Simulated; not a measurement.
**MgTeH12O9: Electric field gradients**

The cell is a Materials Project structure (computed, not necessarily an observed phase), taken as it stands.

```yaml
crystal:
  lattice:
    - [4.52374, 2.61179, 3.01147]
    - [-4.52374, 2.61179, 3.01147]
    - [0.00000, -5.22357, 3.01147]
  atoms:
    - { symbol: Mg, position: [0.99347, 0.99347, 0.99347] }
    - { symbol: Te, position: [0.46173, 0.46173, 0.46173] }
    - { symbol: H, position: [0.18565, 0.61539, 0.82636] }
    - { symbol: H, position: [0.61539, 0.82636, 0.18565] }
    - { symbol: H, position: [0.82636, 0.18565, 0.61539] }
    - { symbol: H, position: [0.92713, 0.57891, 0.72003] }
    - { symbol: H, position: [0.57891, 0.72003, 0.92713] }
    - { symbol: H, position: [0.72003, 0.92713, 0.57891] }
    - { symbol: H, position: [0.87260, 0.36203, 0.26280] }
    - { symbol: H, position: [0.36203, 0.26280, 0.87260] }
    - { symbol: H, position: [0.26280, 0.87260, 0.36203] }
    - { symbol: H, position: [0.96246, 0.45202, 0.04280] }
    - { symbol: H, position: [0.45202, 0.04280, 0.96246] }
    - { symbol: H, position: [0.04280, 0.96246, 0.45202] }
    - { symbol: O, position: [0.03486, 0.65697, 0.85883] }
    - { symbol: O, position: [0.65697, 0.85883, 0.03486] }
    - { symbol: O, position: [0.85883, 0.03486, 0.65697] }
    - { symbol: O, position: [0.93712, 0.31742, 0.12048] }
    - { symbol: O, position: [0.31742, 0.12048, 0.93712] }
    - { symbol: O, position: [0.12048, 0.93712, 0.31742] }
    - { symbol: O, position: [0.76950, 0.41756, 0.50580] }
    - { symbol: O, position: [0.41756, 0.50580, 0.76950] }
    - { symbol: O, position: [0.50580, 0.76950, 0.41756] }
```

Atom numbers follow the list; atoms alike are taken as one site, whose name carries the number of the first.

Method: Kohn–Sham DFT, PBE, plane waves and PAW, scalar-relativistic, 420 eV cutoff, Γ-centred 4×4×4 k-points, Fermi–Dirac smearing 0.02 eV.

C_Q = eQV_zz/h, which is 24.18 MHz for Q = 1 b and V_zz = 10²¹ V/m²; η = (V_xx − V_yy)/V_zz. Directions are in the Cartesian axes of the cell vectors above, for the atom listed; none is given where the gradient is under 0.02 or η is above 0.95.

(1) Give the quadrupolar parameters of the distinct sites.

Results:

(1) 

```json
{"site": "Mg", "first atom": "1", "first shell": "6 O at 2.09–2.15 Å", "V_zz (10²¹ V/m²)": "-0.13", "η": "0.00", "direction of V_zz (x, y, z)": "0.00 0.00 1.00"}
{"site": "Te", "first atom": "2", "first shell": "3 O at 1.90 Å", "V_zz (10²¹ V/m²)": "-41.4", "η": "0.00", "direction of V_zz (x, y, z)": "0.00 0.00 1.00"}
{"site": "H3", "first atom": "3", "first shell": "1 O at 1.01 Å; also 1 O at 1.67 Å", "V_zz (10²¹ V/m²)": "2.63", "η": "0.13", "direction of V_zz (x, y, z)": "0.85 0.45 0.27"}
{"site": "H6", "first atom": "6", "first shell": "1 O at 1.02 Å; also 1 O at 1.63 Å", "V_zz (10²¹ V/m²)": "2.42", "η": "0.15", "direction of V_zz (x, y, z)": "0.17 -0.23 0.96"}
{"site": "H9", "first atom": "9", "first shell": "1 O at 1.01 Å; also 1 O at 1.67 Å", "V_zz (10²¹ V/m²)": "2.67", "η": "0.15", "direction of V_zz (x, y, z)": "0.49 0.80 -0.36"}
{"site": "H12", "first atom": "12", "first shell": "1 O at 0.99 Å; also 1 O at 1.81 Å", "V_zz (10²¹ V/m²)": "3.19", "η": "0.13", "direction of V_zz (x, y, z)": "-0.50 0.83 0.25"}
{"site": "O15", "first atom": "15", "first shell": "2 H at 1.01–1.02 Å, 1 Mg at 2.15 Å; also 1 H at 1.81 Å", "V_zz (10²¹ V/m²)": "-11.04", "η": "0.77", "direction of V_zz (x, y, z)": "-0.47 0.85 0.25"}
{"site": "O18", "first atom": "18", "first shell": "2 H at 0.99–1.01 Å, 1 Mg at 2.09 Å", "V_zz (10²¹ V/m²)": "-13.47", "η": "0.72", "direction of V_zz (x, y, z)": "0.54 0.07 0.84"}
{"site": "O21", "first atom": "21", "first shell": "1 Te at 1.90 Å; also 3 H at 1.63–1.67 Å", "V_zz (10²¹ V/m²)": "10.16", "η": "0.10", "direction of V_zz (x, y, z)": "0.83 0.22 0.52"}
```

An axis of threefold or higher order runs through Mg and Te, so V_zz lies along it and η is zero. At H3, H6, H9 and H12 V_zz points along its bond to O (within 3°) in each case. At O18 V_zz stands upright on the plane through its three neighbours (within 1°). At O21 V_zz points along its bond to Te (within 3°).

Without spin–orbit coupling the gradients at and beside Te can be off by some per cent, at some sites by more. The lattice is static: at room temperature water may turn and average the couplings of its hydrogen.

Timing: the run behind this (23 atoms in its input) took 32 s of wall time on one thread of Arm Neoverse V2. Launch command: `dft run input.yaml --threads 1 --pin off --max-ram 2560MiB --backend cpu --events-out ev --progress --plain --runs-dir out`. The host was shared with other jobs. The program was a development build.
